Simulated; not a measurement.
## Swapping elements in the structure of Ge

Level of theory: DFT r2SCAN, scalar-relativistic, plane waves, PAW. Run with 500 eV cutoff, 12×12×6 k-mesh, Gaussian smearing of 0.01 eV, no spin polarisation.

The relaxed crystal:

```cif
data_structure
_symmetry_space_group_name_H-M 'P6_3/mmc'
_symmetry_Int_Tables_number 194
_cell_length_a 3.9956
_cell_length_b 3.9956
_cell_length_c 6.6027
_cell_angle_alpha 90.000
_cell_angle_beta 90.000
_cell_angle_gamma 120.000
_cell_volume 91.29
loop_
_atom_site_label
_atom_site_type_symbol
_atom_site_symmetry_multiplicity
_atom_site_Wyckoff_symbol
_atom_site_fract_x
_atom_site_fract_y
_atom_site_fract_z
_atom_site_occupancy
Ge1 Ge 4 f 0.66667 0.33333 0.06298 1
```

Each substitution replaces an element on all its sites; cell and atoms are then relaxed within the symmetry of the start. The crystals needn't be the stable forms of their compositions. Lengths are those of the primitive cell. Mesh and smearing follow each crystal's size and gap, and all runs are without spin polarisation.

Spin-orbit coupling is left out, which matters for the bands and energies of heavy elements.

**Question.** Give the relaxed structure after Ge→Ru.

**Answer.**
```cif
data_structure
_symmetry_space_group_name_H-M 'P6_3/mmc'
_symmetry_Int_Tables_number 194
_cell_length_a 3.7023
_cell_length_b 3.7023
_cell_length_c 6.6646
_cell_angle_alpha 90.000
_cell_angle_beta 90.000
_cell_angle_gamma 120.000
_cell_volume 79.11
loop_
_atom_site_label
_atom_site_type_symbol
_atom_site_symmetry_multiplicity
_atom_site_Wyckoff_symbol
_atom_site_fract_x
_atom_site_fract_y
_atom_site_fract_z
_atom_site_occupancy
Ru1 Ru 4 f 0.66667 0.33333 0.06795 1
```
The structure is hexagonal, space group P6_3/mmc (No. 194). Conventional cell: a = 3.702 Å, b = 3.702 Å, c = 6.665 Å, α = 90.00°, β = 90.00°, γ = 120.00°. Ru (site symmetry 3m) is surrounded by 4 Ru at 2.32 to 2.43 Å.

**Question.** Give the relaxed structure after Ge→C.

**Answer.**
```cif
data_structure
_symmetry_space_group_name_H-M 'P6_3/mmc'
_symmetry_Int_Tables_number 194
_cell_length_a 2.5031
_cell_length_b 2.5031
_cell_length_c 4.1692
_cell_angle_alpha 90.000
_cell_angle_beta 90.000
_cell_angle_gamma 120.000
_cell_volume 22.62
loop_
_atom_site_label
_atom_site_type_symbol
_atom_site_symmetry_multiplicity
_atom_site_Wyckoff_symbol
_atom_site_fract_x
_atom_site_fract_y
_atom_site_fract_z
_atom_site_occupancy
C1 C 4 f 0.66667 0.33333 0.06275 1
```
It takes space group P6_3/mmc (No. 194, hexagonal). The conventional cell has a = 2.503 Å, b = 2.503 Å, c = 4.169 Å, α = 90.00°, β = 90.00°, γ = 120.00°. Around C (site symmetry 3m) lie 4 C at 1.54 to 1.56 Å.

Timing: 6 of the runs behind this (inputs of 4 atoms) needed 2.1 s to 2.4 min of wall time each (median 58 s), on one thread of Intel Xeon 6975P-C (Granite Rapids). Launch command: `dft run input.yaml --threads 1 --pin off --max-ram 2560MiB --backend cpu --events-out ev --progress --plain --runs-dir out`. The hosts were shared, and the program was a development build.
